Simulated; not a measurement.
CrSe2, a slab with vacuum:

```
Se Cr
1.0
     2.99617   -1.72889    0.00000
     2.99617    1.72889    0.00000
    -0.95370    0.00000   11.73764
Se Cr
2 1
Direct
  0.31327 0.31327 0.87295
  0.68673 0.68673 0.12705
  0.00000 0.00000 0.00000
```

```yaml
Program: an electronic-structure code
Task: single point
Functional: PBE
Potentials_or_basis: built-in PAW
Cutoff: "420 eV (not typed: the program's choice for these potentials)"
k_mesh: 9 × 9 × 3
Occupations: fermi-dirac, width 0.05 eV
Spin: collinear spin, ferromagnetic start
Starting_moments: "[0.0, 0.0, 3.0] μB"
```

On this cell: largest force 0.007 eV/Å; net moment 2.19 μB per cell; site moments Se -0.16; Cr +2.39 μB; band gap on the k mesh none (metal or under the smearing width).

The same run follows on a disturbed copy (atoms moved at random, drawn with an rms of 0.05 Å):

```
CELL_PARAMETERS angstrom
2.99617 -1.72889 0.00000
2.99617 1.72889 0.00000
-0.95370 0.00000 11.73764
ATOMIC_POSITIONS crystal
Se 0.30541 0.32039 0.87176
Se 0.68085 0.69669 0.12448
Cr 0.00599 0.99906 0.00026
```

Q: What changes?

A: The energy (extrapolated to zero smearing) moves by +2.4 meV/atom; largest force 0.283 eV/Å; net moment 2.19 μB per cell; site moments Se -0.16, -0.14; Cr +2.35 μB; band gap on the k mesh none (metal or under the smearing width).

Forces in eV/Å, atoms in the order of the input:
```
Se   0.046 -0.066  0.025
Se  -0.011 -0.103  0.200
Cr  -0.034  0.169 -0.225
```

Stress tensor (GPa, compression positive):
```
 0.05 -0.04 -0.11
-0.04  0.00 -0.07
-0.11 -0.07  0.33
```

Caveats: only a ferromagnetic start was run, and an antiferromagnetic order may lie lower in energy.

Of two timed runs behind this (PBE single point; inputs of 3 atoms), the shorter took 15 s of wall time and the longer 40 s, on 2 threads of Arm Neoverse V2. Launch command: `dft run input.yaml --threads 2 --pin off --max-ram 5632MiB --backend cpu --events-out ev --progress --plain --runs-dir out`. The hosts were shared, so the times are rough. The program was a development build.
